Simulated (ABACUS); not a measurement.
Write the native input for ABACUS 3.10.1 that does the following.

```yaml
Task: density of states
Functional: revPBE
Dispersion: D3
Potentials_or_basis: PseudoDojo NC FR 0.4 PBE standard, unnamed-code NC actinides
Cutoff: 857 eV
Density_cutoff: 3429 eV
Basis: plane waves
k_mesh: 7 × 7 × 7
Occupations: methfessel-paxton, width 0.05 eV
Spin: spin-orbit coupling, no magnetisation
Radial_cutoff_of_the_potentials_pseudo_rcut: 10 bohr
Threshold_of_the_eigensolver: 1e-07 Ry
DOS_broadening: 0.05 eV
DOS_step: 0.02 eV
Density: read from an earlier self-consistent run
SCF_threshold_on_the_density: 1e-08
Max_SCF_steps: 100
Eigensolver: dav
Mixing: broyden
Mixing_share: 0.4
Symmetry_key: 0
Bands: 42
```

The system is Ac.

```
Ac
1.0
     0.00000    2.65550    2.65550
     2.65550    0.00000    2.65550
     2.65550    2.65550    0.00000
Ac
1
Cartesian
  0.0000 0.0000 0.0000
```

These files were run (other wordings do the same):

INPUT

```
INPUT_PARAMETERS
suffix              Ac
calculation         nscf
basis_type          pw
pseudo_dir          ./
symmetry            0
dft_functional      revpbe
ecutwfc             63.0
pseudo_rcut         10
nspin               4
nbands              42
ks_solver           dav
smearing_method     mp
smearing_sigma      0.00367493
scf_thr             1e-08
scf_nmax            100
mixing_type         broyden
mixing_beta         0.4
noncolin            0
lspinorb            1
vdw_method          d3_0
init_chg            file
pw_diag_thr         1e-07
out_dos             1
dos_sigma           0.05
dos_edelta_ev       0.02
kpar                4
```

STRU

```
ATOMIC_SPECIES
Ac 227.0277 Ac.upf

LATTICE_CONSTANT
1.8897261246

LATTICE_VECTORS
0.0000000000 2.6555000000 2.6555000000
2.6555000000 0.0000000000 2.6555000000
2.6555000000 2.6555000000 0.0000000000

ATOMIC_POSITIONS
Cartesian

Ac
0.0
1
0.0000000000 0.0000000000 0.0000000000 1 1 1
```

KPT

```
K_POINTS
0
Gamma
7 7 7 0 0 0
```

Potentials or basis: PseudoDojo NC FR 0.4 PBE standard, unnamed-code NC actinides, plane waves.

The run is started by

```console
$ OMP_NUM_THREADS=1 mpirun -np 4 abacus > log
```

It gave:

The band gap on the k mesh is none (metal or under the smearing width).

Caveat: the density is read from an earlier self-consistent run, whose mesh may be coarse.

Run time: 110 s on 4 MPI ranks on Intel(R) Xeon(R) 6975P-C (Granite Rapids), on a shared host, peak memory 1.4 GiB a rank.
